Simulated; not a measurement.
# Cu3N: competing structures

These are results of DFT PBE, scalar-relativistic, plane waves, PAW, not measurements. All cells share a 420 eV cutoff and Γ-centred k meshes spaced at most 0.3 Å⁻¹ (0.19 for metals, 2π included).

These are static lattice energies at zero pressure. Larger cells and other orderings weren't all tried, so the list isn't exhaustive. The k mesh leaves about 4 meV/atom of noise in metals. No run is spin-polarised.

```json
{"#": "1", "started from": "database cell", "space group": "Pm-3m (No. 221)", "atoms": "4", "V (Å³/atom)": "14.0", "ΔE (meV/atom)": "0", "gap on mesh (eV)": "0.22"}
{"#": "2", "started from": "Na3As type", "space group": "P6_3/mmc (No. 194)", "atoms": "8", "V (Å³/atom)": "11.0", "ΔE (meV/atom)": "431", "gap on mesh (eV)": "0.00"}
```

The lowest structure: Space group Pm-3m (No. 221), cubic, a = 3.827 Å. Cu has 2 N at 1.91 Å; N is coordinated by 6 Cu at 1.91 Å. Its energy against the elements is 0.301 eV/atom, so it is unstable even against them. Energies over the elements count from the lowest elemental structures computed at the same level (N₂ as a molecule), with no empirical corrections.

```cif
data_structure
_symmetry_space_group_name_H-M 'Pm-3m'
_symmetry_Int_Tables_number 221
_cell_length_a 3.8273
_cell_length_b 3.8273
_cell_length_c 3.8273
_cell_angle_alpha 90.000
_cell_angle_beta 90.000
_cell_angle_gamma 90.000
_cell_volume 56.06
loop_
_atom_site_label
_atom_site_type_symbol
_atom_site_symmetry_multiplicity
_atom_site_Wyckoff_symbol
_atom_site_fract_x
_atom_site_fract_y
_atom_site_fract_z
_atom_site_occupancy
Cu1 Cu 3 d 0.50000 0.00000 0.00000 1
N1 N 1 a 0.00000 0.00000 0.00000 1
```

The second: Space group P6_3/mmc (No. 194), hexagonal, a = 4.006 Å, c = 6.338 Å. Around Cu on Wyckoff site b (2 atoms of the primitive cell) lie 3 N at 2.31 Å and 6 Cu at 2.63 Å; Cu on Wyckoff site f (4 atoms of the primitive cell) is coordinated by 1 N at 1.91 Å; N has 2 Cu at 1.91 Å.

At what pressure would number 2, the only denser structure, take over if both were incompressible?

ΔE/ΔV is 431 meV/atom over 14.02 − 11.01 Å³/atom, about 23 GPa. This crude estimate ignores compression.

Cost: 8 of the runs behind this took 4 s to 2.3 min of wall time each (median 23 s), on one thread of various AMD EPYC, Arm Neoverse and Intel Xeon processors (where recorded). Among them: PBE relaxation (2 atoms), 25 s; PBE cell relaxation (5 runs), 4.4 s to 2.3 min each. Launch command of the longest: `dft run input.yaml --threads 1 --pin off --max-ram 2560MiB --backend cpu --events-out ev --progress --plain --runs-dir out`. This isn't a like-for-like benchmark. Some hosts were shared, so the times are rough. The program was a development build.
